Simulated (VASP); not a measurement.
A run of VASP 6.6.1 is set up as follows.

INCAR

```
SYSTEM = Te2Pd
  ALGO = Normal
  EDIFF = 1E-6
  ENCUT = 520
  GGA = PS
  ISIF = 2
  ISMEAR = -1
  LASPH = .True.
  LCHARG = .False.
  LMAXMIX = 4
  LREAL = .False.
  LWAVE = .False.
  NBANDS = 18
  NELM = 80
  PREC = Accurate
  SIGMA = 0.05
```

KPOINTS

```
k-points
0
Gamma
  8 8 5
  0 0 0
```

The input POSCAR:

```
Te2Pd
1.0
    4.0365000000      0.0000000000      0.0000000000
   -2.0182500000      3.4957115424      0.0000000000
    0.0000000000      0.0000000000      5.1262000000
Te Pd
2 1
Direct
    0.6666666667      0.3333333333      0.7500000000
    0.3333333333      0.6666666667      0.2500000000
    0.0000000000      0.0000000000      0.0000000000
```

File KPOINTS_OPT:

```
path GMKGALHA,LM,KH
10
line-mode
reciprocal
 0.0000000000  0.0000000000  0.0000000000  G
 0.5000000000  0.0000000000  0.0000000000  M

 0.5000000000  0.0000000000  0.0000000000  M
 0.3333333333  0.3333333333  0.0000000000  K

 0.3333333333  0.3333333333  0.0000000000  K
 0.0000000000  0.0000000000  0.0000000000  G

 0.0000000000  0.0000000000  0.0000000000  G
 0.0000000000  0.0000000000  0.5000000000  A

 0.0000000000  0.0000000000  0.5000000000  A
 0.5000000000  0.0000000000  0.5000000000  L

 0.5000000000  0.0000000000  0.5000000000  L
 0.3333333333  0.3333333333  0.5000000000  H

 0.3333333333  0.3333333333  0.5000000000  H
 0.0000000000  0.0000000000  0.5000000000  A

 0.5000000000  0.0000000000  0.5000000000  L
 0.5000000000  0.0000000000  0.0000000000  M

 0.3333333333  0.3333333333  0.0000000000  K
 0.3333333333  0.3333333333  0.5000000000  H
```

Potentials or basis: VASP PAW PBE potentials, release 64 (Te, Pd).

Run with:

```console
$ cat potpaw_PBE.64/Te/POTCAR potpaw_PBE.64/Pd/POTCAR > POTCAR
$ mpirun -np 1 vasp_std > vasp.out
```

Q: Predict the largest force.

A: 0.722 eV/Å.

Q: Estimate the band gap along the path.

A: None (metal or under the smearing width).

Q: What does it give for the pressure?

A: 2.4 GPa.

Forces in eV/Å, atoms in the order of the input:
```
Te   0.000  0.000 -0.722
Te   0.000  0.000  0.722
Pd   0.000  0.000  0.000
```

Caveat: the PAW data sets were made with another functional, which shifts forces and pressure a little; spin-orbit coupling is left out, which moves the levels of the heavy elements; the cell's inner coordinates are idealised or old, which leaves forces on the atoms.

Cost: the PBEsol band structure behind this (3 atoms in its input) took 62 s of wall time on one MPI rank of AMD EPYC 9R14 (Zen 4). The host was shared with other jobs.
